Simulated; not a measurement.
Pressure series of ScCuO2 (R-3m)

```
CELL_PARAMETERS angstrom
1.60791 0.92833 5.67695
-1.60791 0.92833 5.67695
0.00000 -1.85665 5.67695
ATOMIC_POSITIONS crystal
Sc 0.50000 0.50000 0.50000
Cu 0.00000 0.00000 0.00000
O 0.10696 0.10696 0.10696
O 0.89304 0.89304 0.89304
```

This is the zero-pressure cell under r²SCAN. Cell and atoms are relaxed by PAW (default files of the program, cutoff 500 eV, stress met within about 0.05 GPa) at each pressure, in this structure whether or not another phase would take over; P is the pressure reached, less that of this cell (which was relaxed on a denser, smeared mesh). Levels come from r²SCAN, PAW on the program's default frozen-core files (fitted under PBE), scalar-relativistic; k mesh 8×8×8, fixed occupations, cutoff 500 eV. Conduction levels are in eV over the valence top (at L), at fixed fractional wave vectors. Zone-centre phonons come from finite displacements by PAW, without the LO-TO term.

```
P (GPa)    V/V₀     c/a  L (oblique)      Γ  F (oblique)  T ∥ z  Eu TO (cm⁻¹)  A1g (cm⁻¹)
  -2.00  1.0145  5.2732        2.472  2.815        3.349  3.613         138.4       688.9
   0.00  1.0000  5.2960        2.466  2.836        3.361  3.649         138.1       700.1
   2.00       ?       ?            ?      ?            ?      ?             ?           ?
   4.00  0.9738  5.3406        2.447  2.870        3.374  3.713         136.5       720.9
   7.00  0.9561  5.3723        2.429  2.890        3.377  3.755         134.8       735.5
  10.00  0.9398  5.4032        2.408  2.905        3.375  3.792         132.8       749.3
  15.00  0.9152  5.4524        2.368  2.921        3.363  3.846         128.9       770.9
```

Question: Fit the third-order Birch-Murnaghan equation to the rows shown.

Answer: With f = [(V₀/V)^(2/3) − 1]/2, the normalised pressure F = P/[3f(1 + 2f)^(5/2)] is 143.2 GPa at f = -0.0048, 142.5 GPa at f = 0.0089, 142.4 GPa at f = 0.0152, 142.2 GPa at f = 0.0211, 141.8 GPa at f = 0.0304. The line F = B₀[1 + (3/2)(B′ − 4)f] gives B₀ = 143.0 GPa and B′ = 3.8.

Question: What are the volume deformation potentials and pressure coefficients of these levels at zero pressure?

Answer: 

```
      level  dE/dlnV (eV)  dE/dP = −(dE/dlnV)/B₀ (meV/GPa)  mean slope up to 4.0 GPa (meV/GPa)
L (oblique)          0.56                             -3.9                                -4.8
          Γ         -1.42                              9.9                                 8.5
F (oblique)         -0.70                              4.9                                 3.3
      T ∥ z         -2.47                             17.3                                16.0
```

dE/dlnV is the slope of a cubic fit in ln V at V₀. The last column is read from two rows and shows how the slope bends with pressure.

Question: What mode Grüneisen parameters follow?

Answer: γ = −d ln ω/d ln V at V₀ from a quadratic fit in ln V: Eu -0.28, A1g 1.11.

Question: Fill the row at 2.00 GPa.

Answer: The fits give V/V₀ = 0.9865 and L (oblique) = 2.457 eV. Computed: V/V₀ = 0.9865, c/a = 5.3187, L (oblique) = 2.457, Γ = 2.854, F (oblique) = 3.369, T ∥ z = 3.683, Eu TO (cm⁻¹) = 137.4, A1g (cm⁻¹) = 710.7.

Keep in mind: no other phase was computed; many crystals of this kind change structure within this range, and rows or crossings beyond such a change describe a metastable lattice; frozen-core PAW files fitted under PBE, their cores solved anew for the functional of the run; semilocal gaps are low, and the spacing of valleys can be off by tenths of an eV; levels are read at fixed fractional k, so an edge that moves off these points is missed.

Run times: 21 timed runs behind this took 12 s to 16 min of wall time each (median 54 s), on one thread of Arm Neoverse V2. Of these: r2SCAN relaxation (7 runs, 4 atoms), 50 s to 3.2 min each; r2SCAN phonon run (7 runs), 15 to 16 min each. Launch command: `dft run input.yaml --threads 1 --pin off --max-ram 3072MiB --backend cpu --events-out ev --progress --plain --runs-dir out`. This isn't a like-for-like benchmark. The hosts were shared, so the times are rough. The program was a development build.
